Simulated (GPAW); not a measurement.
# ZnS (Wurtzite-2H) (P6_3mc) in GPAW: settings compared

The runs below take ZnS (Wurtzite-2H) through relaxation of cell and atoms, single point, with BP86, PBE.

All numbers are computed with GPAW 26.7.0; they aren't measurements. Logs are shortened: lines on timing, memory, paths and dates and some standing lists are left out, and cuts for length are marked. The log counts tension as positive stress, the text compression.

## 1. Starting point

Symmetry: P6_3mc, No. 186, hexagonal system. Conventional cell: a = 3.811 Å, b = 3.811 Å, c = 6.234 Å, α = 90.00°, β = 90.00°, γ = 120.00°. Zn (site symmetry 3m) is surrounded by 4 S at 2.31 to 2.40 Å. Around S (site symmetry 3m) lie 4 Zn at 2.31 to 2.40 Å.

## 2. Relaxation of cell and atoms, BP86, target pressure -1 GPa, at which the enthalpy is minimised

run.py reads:

```python
from ase.filters import FrechetCellFilter
from ase.io import write
from ase.optimize import FIRE
from ase.spacegroup import crystal
from ase.units import GPa
from gpaw import GPAW, PW, setup_paths

setup_paths.insert(0, '.')

# Zn 2b
# S 2b
atoms = crystal(['Zn', 'S'],
                basis=[[0.6666666667, 0.3333333333, 0.5],
                       [0.6666666667, 0.3333333333, 0.885]],
                spacegroup=186, setting=1,  # P6_3mc
                cellpar=[3.811, 3.811, 6.234, 90.0, 90.0, 120.0],
                primitive_cell=True)

calc = GPAW(mode=PW(600),
            xc='GGA_X_B88+GGA_C_P86',
            kpts={'size': (6, 6, 3), 'gamma': True},
            occupations={'name': 'fermi-dirac', 'width': 0.05},
            nbands=31,
            convergence={'density': 1e-06, 'energy': 1e-06, 'eigenstates': 1e-10},
            maxiter=150,
            txt='gpaw.txt')
atoms.calc = calc
opt = FIRE(FrechetCellFilter(atoms, scalar_pressure=-1 * GPa), trajectory='relax.traj', logfile='-')
done = opt.run(fmax=0.02, steps=60)
calc.write('gs.gpw')
write('result.traj', atoms)
print('Converged:', done)
print('Cell:', atoms.cell.cellpar().round(4))
print('Volume:', round(atoms.get_volume(), 4))
print(atoms.get_scaled_positions().round(5))
```

Potentials or basis: PAW data sets generated in the run's folder for this functional, pw.

Launch:

```console
$ gpaw-setup -f GGA_X_B88+GGA_C_P86 S Zn
$ OMP_NUM_THREADS=1 python run.py
```

gpaw.txt:

```text
__  _  _
 | _ |_)|_||  |
 |__||  | ||/\| - 26.7.0

Input parameters:
  mode=PW(ecut=600.0),
  convergence={'density': 1e-06, 'energy': 1e-06, 'eigenstates': 1e-10},
  kpts=MonkhorstPack(size=(6, 6, 3), gamma=True),
  maxiter=150,
  nbands=31,
  occupations=Occupations(name='fermi-dirac', width=0.05),
  xc=XC(name='GGA_X_B88+GGA_C_P86')

Diagonalizing LCAO Hamiltonian
Converting LCAO to pw mode

            S

            Zn
        S

        Zn

Atoms  # Å, Bohr magnetons
|   | symbol |         x |        y |        z |    initial magnetic moments |
|---|--------|-----------|----------|----------|-----------------------------|
| 0 |     Zn |  1.905500 | 1.100141 | 3.117000 | ( 0.0000,  0.0000,  0.0000) |
| 1 |     Zn | -0.000000 | 2.200282 | 0.000000 | ( 0.0000,  0.0000,  0.0000) |
| 2 |      S |  1.905500 | 1.100141 | 5.517090 | ( 0.0000,  0.0000,  0.0000) |
| 3 |      S | -0.000000 | 2.200282 | 2.400090 | ( 0.0000,  0.0000,  0.0000) |

Unit cell  # Å
| periodic |         x |        y |        z |  lengths |     angles |
|----------|-----------|----------|----------|----------|------------|
|      yes |  3.811000 | 0.000000 | 0.000000 | 3.811000 |  90.000000 |
|      yes | -1.905500 | 3.300423 | 0.000000 | 3.811000 |  90.000000 |
|      yes |  0.000000 | 0.000000 | 6.234000 | 6.234000 | 120.000000 |
[... 1151 lines left out ...]
|         12 |        -1.710 |     2.000 |
|         13 |         2.568 |     2.000 |
|         14 |         2.568 |     2.000 |
|         15 |         3.396 |     2.000 |
[... 8 lines left out ...]
|         24 |        11.055 |     0.000 |
|         25 |        12.603 |     0.000 |
|        ... |               |           |
|         30 |        15.569 |     0.000 |

Gap: 2.045 eV
Transition (v -> c):
  (s=0, k=0, n=17, [0.00, 0.00, 0.00]) -> (s=0, k=0, n=18, [0.00, 0.00, 0.00])
No difference between direct/indirect transitions

Stress tensor  # eV/Ang^3
|         x |        y |         z |
|-----------|----------|-----------|
|  0.000347 | 0.000000 | -0.000000 |
|  0.000000 | 0.000347 | -0.000000 |
| -0.000000 | 0.000000 | -0.003219 |

Forces  # eV/Ang
|       x |        y |        z |
|---------|----------|----------|
| 0.00000 |  0.00000 |  0.02315 |  # Zn   0
| 0.00000 |  0.00000 |  0.02312 |  # Zn   1
| 0.00000 |  0.00000 | -0.02311 |  # S    2
| 0.00000 | -0.00000 | -0.02304 |  # S    3

Interpolating wave functions to new cell

            S

            Zn
        S

        Zn

Atoms  # Å, Bohr magnetons
|   | symbol |         x |        y |        z |    initial magnetic moments |
|---|--------|-----------|----------|----------|-----------------------------|
| 0 |     Zn |  1.933553 | 1.116338 | 3.183046 | ( 0.0000,  0.0000,  0.0000) |
| 1 |     Zn | -0.000000 | 2.232675 | 0.036517 | ( 0.0000,  0.0000,  0.0000) |
| 2 |      S |  1.933553 | 1.116338 | 5.532827 | ( 0.0000,  0.0000,  0.0000) |
| 3 |      S | -0.000000 | 2.232675 | 2.386308 | ( 0.0000,  0.0000,  0.0000) |
[... 4048 lines left out ...]
Gap: 1.961 eV
Transition (v -> c):
  (s=0, k=0, n=17, [0.00, 0.00, 0.00]) -> (s=0, k=0, n=18, [0.00, 0.00, 0.00])
No difference between direct/indirect transitions

Stress tensor  # eV/Ang^3
|         x |         y |         z |
|-----------|-----------|-----------|
|  0.006281 | -0.000000 | -0.000000 |
| -0.000000 |  0.006281 | -0.000000 |
| -0.000000 | -0.000000 |  0.005514 |

Forces  # eV/Ang
|       x |       y |        z |
|---------|---------|----------|
| 0.00000 | 0.00000 |  0.02232 |  # Zn   0
| 0.00000 | 0.00000 |  0.02233 |  # Zn   1
| 0.00000 | 0.00000 | -0.02221 |  # S    2
| 0.00000 | 0.00000 | -0.02223 |  # S    3

Interpolating wave functions to new cell

            S

            Zn
        S

        Zn

Atoms  # Å, Bohr magnetons
|   | symbol |         x |        y |        z |    initial magnetic moments |
|---|--------|-----------|----------|----------|-----------------------------|
| 0 |     Zn |  1.933325 | 1.116206 | 3.192288 | ( 0.0000,  0.0000,  0.0000) |
| 1 |     Zn | -0.000000 | 2.232412 | 0.029784 | ( 0.0000,  0.0000,  0.0000) |
| 2 |      S |  1.933325 | 1.116206 | 5.567860 | ( 0.0000,  0.0000,  0.0000) |
| 3 |      S | -0.000000 | 2.232412 | 2.405358 | ( 0.0000,  0.0000,  0.0000) |
[... 444 lines left out ...]
Gap: 1.960 eV
Transition (v -> c):
  (s=0, k=0, n=17, [0.00, 0.00, 0.00]) -> (s=0, k=0, n=18, [0.00, 0.00, 0.00])
No difference between direct/indirect transitions

Stress tensor  # eV/Ang^3
|         x |         y |         z |
|-----------|-----------|-----------|
|  0.006350 | -0.000000 |  0.000000 |
| -0.000000 |  0.006350 | -0.000000 |
|  0.000000 | -0.000000 |  0.005470 |

Forces  # eV/Ang
|       x |        y |        z |
|---------|----------|----------|
| 0.00000 |  0.00000 |  0.01812 |  # Zn   0
| 0.00000 |  0.00000 |  0.01812 |  # Zn   1
| 0.00000 |  0.00000 | -0.01800 |  # S    2
| 0.00000 | -0.00000 | -0.01802 |  # S    3

# Writing to gs.gpw (mode='')
```

It took 4.4 min on 1 thread of AMD EPYC 9R45 (Zen 5), shared host; peak memory 0.28 GiB.

What came out:

```
Free energy                                            : -13.3677 eV
Relaxed volume                                         : 20.47 Å³/atom
Relaxed cell                                           : a = 3.867 Å, b = 3.867 Å, c = 6.325 Å, α = 90.00°, β = 90.00°, γ = 120.00°
Space group after relaxing (to 0.05 Å)                 : P6_3mc (No. 186)
Energy change on relaxing (the enthalpy is what falls) : -8.6 meV/atom
Ionic steps                                            : 24
Pressure after relaxing                                : -1.0 GPa
Largest force after relaxing                           : 0.018 eV/Å
Band gap on the k mesh                                 : 1.96 eV, direct
```

Forces in eV/Å, atoms in the order of the input:
```
Zn   0.000  0.000  0.018
Zn   0.000  0.000  0.018
S    0.000  0.000 -0.018
S    0.000  0.000 -0.018
```

The path:
```csv
step,energy change (eV),largest force (eV/Å),pressure (GPa),volume (Å³)
1,0.0000,0.3231,2.32,78.41
2,-0.0076,0.2886,2.05,78.65
3,-0.0197,0.2224,1.54,79.11
4,-0.0310,0.1303,0.88,79.77
5,-0.0367,0.0231,0.13,80.58
6,-0.0343,0.0786,-0.64,81.50
7,-0.0344,0.0758,-0.65,81.51
8,-0.0345,0.0704,-0.66,81.52
9,-0.0347,0.0626,-0.68,81.54
10,-0.0349,0.0526,-0.70,81.57
11,-0.0351,0.0410,-0.73,81.60
12,-0.0352,0.0282,-0.76,81.64
13,-0.0352,0.0147,-0.80,81.69
14,-0.0351,0.0002,-0.84,81.74
15,-0.0348,0.0153,-0.90,81.81
16,-0.0344,0.0283,-0.96,81.89
17,-0.0344,0.0281,-0.96,81.89
18,-0.0344,0.0275,-0.96,81.89
19,-0.0344,0.0266,-0.96,81.89
20,-0.0344,0.0254,-0.96,81.89
21,-0.0344,0.0240,-0.96,81.89
22,-0.0344,0.0223,-0.97,81.89
23,-0.0344,0.0204,-0.97,81.90
24,-0.0344,0.0181,-0.97,81.90
```

Final structure:
```
Zn S
1.0
     3.86665    0.00000    0.00000
    -1.93332    3.34862    0.00000
     0.00000    0.00000    6.32524
Zn S
2 2
Direct
  0.66667 0.33333 0.50475
  0.33333 0.66667 0.00475
  0.66667 0.33333 0.88025
  0.33333 0.66667 0.38025
```

Caveat: the real-space grid changes only in steps as the cell moves.

## 3. Single point, PBE

run.py reads:

```python
from ase.dft.bandgap import bandgap
from ase.io import read, write
from ase.units import GPa
from gpaw import GPAW, PW

atoms = read('ZnS.cif')

calc = GPAW(mode=PW(600),
            xc='PBE',
            kpts={'size': (2, 2, 2), 'gamma': True},
            occupations={'name': 'fermi-dirac', 'width': 0.05},
            nbands=31,
            convergence={'density': 1e-05, 'energy': 1e-05},
            maxiter=50,
            txt='gpaw.txt')
atoms.calc = calc
energy = atoms.get_potential_energy()
forces = atoms.get_forces()
stress = atoms.get_stress()
calc.write('gs.gpw')
write('result.traj', atoms)
print(f'Energy: {energy:.6f} eV')
print('Forces (eV/A):')
print(forces.round(4))
print('Stress (GPa):', (stress / GPa).round(3))
print('Fermi level:', round(calc.get_fermi_level(), 4), 'eV')
print(f'Gap: {bandgap(calc)[0]:.4f} eV, direct: {bandgap(calc, direct=True)[0]:.4f} eV')
```

ZnS.cif reads:

```cif
data_ZnS
_cell_length_a 3.81100000
_cell_length_b 3.81100000
_cell_length_c 6.23400000
_cell_angle_alpha 90.00000000
_cell_angle_beta 90.00000000
_cell_angle_gamma 120.00000000
_space_group_name_H-M_alt 'P6_3mc'
_space_group_name_Hall 'P 6c -2c'
_space_group_IT_number 186
loop_
_space_group_symop_operation_xyz
'x,y,z'
'x-y,x,z+1/2'
'-y,x-y,z'
'-x,-y,z+1/2'
'-x+y,-x,z'
'y,-x+y,z+1/2'
'y,x,z+1/2'
'x,x-y,z'
'x-y,-y,z+1/2'
'-y,-x,z'
'-x,-x+y,z+1/2'
'-x+y,y,z'
loop_
_atom_site_label
_atom_site_type_symbol
_atom_site_symmetry_multiplicity
_atom_site_Wyckoff_symbol
_atom_site_fract_x
_atom_site_fract_y
_atom_site_fract_z
_atom_site_occupancy
Zn1 Zn 2 b 0.6666666667 0.3333333333 0.5000000000 1
S1 S 2 b 0.6666666667 0.3333333333 0.8850000000 1
```

Potentials or basis: GPAW PAW data sets (gpaw-data 1.2.1), pw.

Launch:

```console
$ OMP_NUM_THREADS=1 python run.py
```

gpaw.txt:

```text
__  _  _
 | _ |_)|_||  |
 |__||  | ||/\| - 26.7.0

Input parameters:
  mode=PW(ecut=600.0),
  convergence={'density': 1e-05, 'energy': 1e-05},
  kpts=MonkhorstPack(size=(2, 2, 2), gamma=True),
  maxiter=50,
  nbands=31,
  occupations=Occupations(name='fermi-dirac', width=0.05),
  xc=XC(name='PBE')

Diagonalizing LCAO Hamiltonian
Converting LCAO to pw mode

            S

            Zn
        S

        Zn

Atoms  # Å, Bohr magnetons
|   | symbol |        x |        y |        z |    initial magnetic moments |
|---|--------|----------|----------|----------|-----------------------------|
| 0 |     Zn | 1.905500 | 1.100141 | 3.117000 | ( 0.0000,  0.0000,  0.0000) |
| 1 |     Zn | 0.000000 | 2.200282 | 0.000000 | ( 0.0000,  0.0000,  0.0000) |
| 2 |      S | 1.905500 | 1.100141 | 5.517090 | ( 0.0000,  0.0000,  0.0000) |
| 3 |      S | 0.000000 | 2.200282 | 2.400090 | ( 0.0000,  0.0000,  0.0000) |

Unit cell  # Å
| periodic |         x |        y |        z |  lengths |     angles |
|----------|-----------|----------|----------|----------|------------|
|      yes |  3.811000 | 0.000000 | 0.000000 | 3.811000 |  90.000000 |
|      yes | -1.905500 | 3.300423 | 0.000000 | 3.811000 |  90.000000 |
|      yes |  0.000000 | 0.000000 | 6.234000 | 6.234000 | 120.000000 |

Number of symmetries: 6
Symmetry operations  # r_c * U_cc + t_c -> r_c
|   | kind |            matrix            |
|---|------|------------------------------|
| 0 |  σ   |  1, 1, 0,  0,-1, 0,  0, 0, 1 |
| 1 |  E   |  1, 0, 0,  0, 1, 0,  0, 0, 1 |
| 2 |  C3  |  0, 1, 0, -1,-1, 0,  0, 0, 1 |
| 3 |  σ   |  0,-1, 0, -1, 0, 0,  0, 0, 1 |
| 4 |  σ   | -1, 0, 0,  1, 1, 0,  0, 0, 1 |
| 5 |  C3  | -1,-1, 0,  1, 0, 0,  0, 0, 1 |

BZ-sampling:
  Number of BZ points: 8
  Number of IBZ points: 4

  Monkhorst-Pack size: [2, 2, 2]
  Monkhorst-Pack shift: [0.25, 0.25, 0.25]

K-points  # in reciprocal-cell coordinates
|   |                                coordinates |     weight |
|---|--------------------------------------------|------------|
| 0 | (  0.00000000,   0.00000000,   0.00000000) | 0.12500000 |
| 1 | (  0.00000000,   0.00000000,   0.50000000) | 0.12500000 |
| 2 | (  0.50000000,   0.50000000,   0.00000000) | 0.37500000 |
| 3 | (  0.50000000,   0.50000000,   0.50000000) | 0.37500000 |

Plane wave coefficients: 2623
Cutoff: 600.0 eV

Spin-components: 1 (collinear spins)
Bands:           31
Projectors:      22
Spin-degeneracy: 2
Datatype:        complex128

Parallelization:
  kpt:    1
  domain: 1
  band:   1

Density:
  Valence electrons: 36.0
  Components: 1
  Grid points: [24 24 36]
  Charge: 0.0  # |e|

Potential:
  Grid points: [24 24 36]

species:
  Zn:
    name:    Zinc
    Z:       30.0
    valence: 12
    core:    18
    charge:  0.0  # [|e|]
    compensation charges:
      type: gauss
      rc: 0.37  # [Å]
      lmax: 2
    cutoffs:
      filter: 2.14  # [Å]
      core: 2.28  # [Å]
    projectors
    | kind |    occ | energy [eV] | rcut [Å] |
    |------|--------|-------------|----------|
    |   4s |  2.000 |      -5.977 |    1.286 |
    |   4p |  0.000 |      -1.117 |    1.270 |
    |   3d | 10.000 |     -10.142 |    1.180 |
    |    s |        |      21.234 |    1.286 |
    |    p |        |      26.095 |    1.270 |
    |    d |        |      17.070 |    1.180 |

    Using partial waves for Zn as LCAO basis

  S:
    name:    Sulfur
    Z:       16.0
    valence: 6
    core:    10
    charge:  0.0  # [|e|]
    compensation charges:
      type: gauss
      rc: 0.24  # [Å]
      lmax: 2
    cutoffs:
      filter: 1.77  # [Å]
      core: 1.66  # [Å]
    projectors
    | kind |    occ | energy [eV] | rcut [Å] |
    |------|--------|-------------|----------|
    |   3s |  2.000 |     -17.254 |    0.974 |
    |   3p |  4.000 |      -7.008 |    0.979 |
    |    s |        |       9.957 |    0.974 |
    |    p |        |      20.203 |    0.979 |
    |    d |        |       0.000 |    0.900 |

    Using partial waves for S as LCAO basis

Reference energy: -119437.893101  # eV

eigensolver:
  PPCG
  Converge bands: occupied
  niter=2

density mixing:
  MSR1-Mixer
  Pratt-step length: 0.05
  Maximum mixing coefficient: 0.75
  Old densities: 10
  SVD Regularization: 0.005
  Good broyden scale: 1.0
  Trust region scale: 1.0
  Backstep threshold: 4.0
  History deletion threshold: 6.0
  Fourier metric: weight=20.0, sigma=0.015

occupation numbers:
  Fermi-Dirac:
    width: 0.0500  # eV

poisson solver:
  ecut: 4800.0  # eV

xc functional:
  name: PBE with 2 nearest neighbor stencil

convergence criteria:
- Maximum integral of absolute [dens]ity change: 1e-05 electrons / valence electron
- Maximum [total energy] change in last 3 cyles: 1e-05 eV / valence electron
- Maximum integral of absolute [eigenst]ate change: 4e-08 eV^2 / valence electron
maximum number of iterations: 50

SCF iterations
|iter     | |      energy | eigst |  dens |
|---------|-|-------------|-------|-------|
|iter:   1| |  -13.508059 | +0.04 |       |
|iter:   2| |  -13.287275 | -1.62 | -1.12 |
|iter:   3| |  -12.518486 | -1.17 | -1.17 |
|iter:   4| |  -12.521309 | -2.35 | -1.75 |
|iter:   5| |  -12.525683 | -3.30 | -2.18 |
|iter:   6| |  -12.525432 | -3.78 | -2.75 |
|iter:   7| |  -12.525510c| -4.75 | -3.43 |
|iter:   8| |  -12.525527c| -5.86 | -3.80 |
|iter:   9| |  -12.525527c| -6.97 | -4.34 |
|iter:  10| |  -12.525527c| -7.84c| -4.93 |
|iter:  11| |  -12.525527c| -8.37c| -5.44c|

Converged in 11 steps
Energy contributions relative to reference atoms: (reference = -119437.893101)

Energy contributions:
  Kinetic:          28.202545
  Coulomb:         -22.177508
  Zero:              0.065160
  External:          0.000000
  Xc:              -18.615723
  Entropy:          -0.000000
  Spinorbit:         0.000000
  ----------------------------
  Free energy:     -12.525527
  Extrapolated:    -12.525527

dipole moment: (0.000001, -0.000000, -7.440134)  # |e|*Ang

Fermi level: 5.084
Eigenvalues  # (at kpt = [0.000, 0.000, 0.000])
| band index |      eig [eV] | occ [0-2] |
|------------|---------------|-----------|
|          0 |        -9.202 |     2.000 |
|        ... |               |           |
|         10 |        -2.011 |     2.000 |
|         11 |        -1.843 |     2.000 |
|         12 |        -1.247 |     2.000 |
|         13 |         3.113 |     2.000 |
|         14 |         3.113 |     2.000 |
|         15 |         3.970 |     2.000 |
[... 8 lines left out ...]
|         24 |        11.472 |     0.000 |
|         25 |        13.262 |     0.000 |
|        ... |               |           |
|         30 |        16.120 |     0.000 |

Gap: 2.191 eV
Transition (v -> c):
  (s=0, k=0, n=17, [0.00, 0.00, 0.00]) -> (s=0, k=0, n=18, [0.00, 0.00, 0.00])
No difference between direct/indirect transitions

Forces  # eV/Ang
|        x |        y |        z |
|----------|----------|----------|
|  0.00000 | -0.00000 |  0.57178 |  # Zn   0
|  0.00000 |  0.00000 |  0.57179 |  # Zn   1
| -0.00000 |  0.00000 | -0.57176 |  # S    2
| -0.00000 |  0.00000 | -0.57176 |  # S    3

Stress tensor  # eV/Ang^3
|         x |         y |         z |
|-----------|-----------|-----------|
| -0.051818 |  0.000000 | -0.000000 |
|  0.000000 | -0.051818 | -0.000000 |
| -0.000000 | -0.000000 |  0.004260 |

# Writing to gs.gpw (mode='')
```

It took 5.7 s on 1 thread of AMD EPYC 9R45 (Zen 5), shared host; peak memory 0.17 GiB.

These settings aren't checked as converged: the numbers below hold their error.

What came out:

```
Free energy            : -12.5255 eV
Pressure               : 5.3 GPa
Largest force          : 0.572 eV/Å
Band gap on the k mesh : 2.19 eV, direct
```

Caveat: the k mesh is coarse (spacing up to 0.95 Å⁻¹), so the values aren't converged.

## 4. Single point, PBE

Changes to run.py since step 3:

```diff
@@ -9,3 +9,3 @@
             xc='PBE',
-            kpts={'size': (2, 2, 2), 'gamma': True},
+            kpts={'size': (13, 13, 7), 'gamma': True},
             occupations={'name': 'fermi-dirac', 'width': 0.05},
```

ZnS.cif is that of step 3.

Launch:

```console
$ OMP_NUM_THREADS=1 python run.py
```

Run time: 2.7 min. Hardware: 1 thread of AMD EPYC 7B13 (Zen 3), shared host; peak memory 0.4 GiB.

It converged, with:

```yaml
Free_energy: -13.8065 eV
Pressure: 2.4 GPa
Largest_force: 0.328 eV/Å
Band_gap_on_the_k_mesh: 2.24 eV, direct
```

Forces in eV/Å, atoms in the order of the input:
```
Zn   0.000  0.000  0.328
Zn   0.000  0.000  0.328
S    0.000  0.000 -0.328
S    0.000  0.000 -0.328
```

Stress tensor (GPa, compression positive):
```
3.07 0.00 0.00
0.00 3.07 0.00
0.00 0.00 0.95
```

Levels at points of the mesh, in eV from the valence-band top:
```tsv
k point	band 14	band 15	band 16	band 17	band 18	band 19	band 20	band 21	band 22	band 23
(0.00, 0.00, 0.00)	-0.86	-0.86	-0.01	-0.01	0.00	2.24	2.99	6.28	6.28	6.58
```

Caveat: an odd mesh through Γ misses points on the zone boundary, where band edges often lie.
